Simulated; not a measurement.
# HgPd: levels with and without spin–orbit coupling

```
Hg Pd
1.0
     3.02995    0.00000    0.00000
     0.00000    3.02995    0.00000
     0.00000    0.00000    3.69200
Hg Pd
1 1
Cartesian
  0.0000 0.0000 0.0000
  1.5150 1.5150 1.8460
```

Atoms are numbered in the order listed.

The cell comes from COD entry 1537801, which wasn't checked; take it as a given geometry.

Spin polarisation is left out, and whether a magnetic state lies lower isn't shown here.

Methods: DFT, PBE, all-electron LAPW, scalar-relativistic; DFT, PBE, all-electron LAPW, Dirac equation with spin-orbit coupling.

Settings: a Γ-centred 12×12×10 k mesh, Fermi–Dirac smearing of 0.05 eV, basis error target 0.5 meV/atom, no spin polarisation.

Levels between -6 and 4 eV, each run counted from its own valence-band top where it has a gap, else its Fermi level. Scalar levels are listed once for both spins; with the coupling every spinor state is counted. Levels near the edges of the range can cross them.

Problem. At Γ (0.000, 0.000, 0.000) the scalar-relativistic levels are -3.41, -2.80, -1.58 (×2), -1.45, 2.67. What are they with spin–orbit coupling?

Solution. -3.40 (×2), -2.76 (×2), -1.71 (×2), -1.61 (×2), -1.26 (×2), 2.48 (×2).

Problem. At A (0.500, 0.500, 0.500) the scalar-relativistic levels are -5.83, -4.41, -4.13 (×2), -1.74, -0.90, 1.56. What are they with spin–orbit coupling?

Solution. -5.53 (×2), -4.47 (×2), -4.22 (×2), -4.09 (×2), -1.74 (×2), -0.90 (×2), 1.60 (×2).

Of two timed runs behind this (inputs of 2 atoms), the shorter took 90 s of wall time and the longer 15 min, on one thread (processor not recorded). The program was a development build.
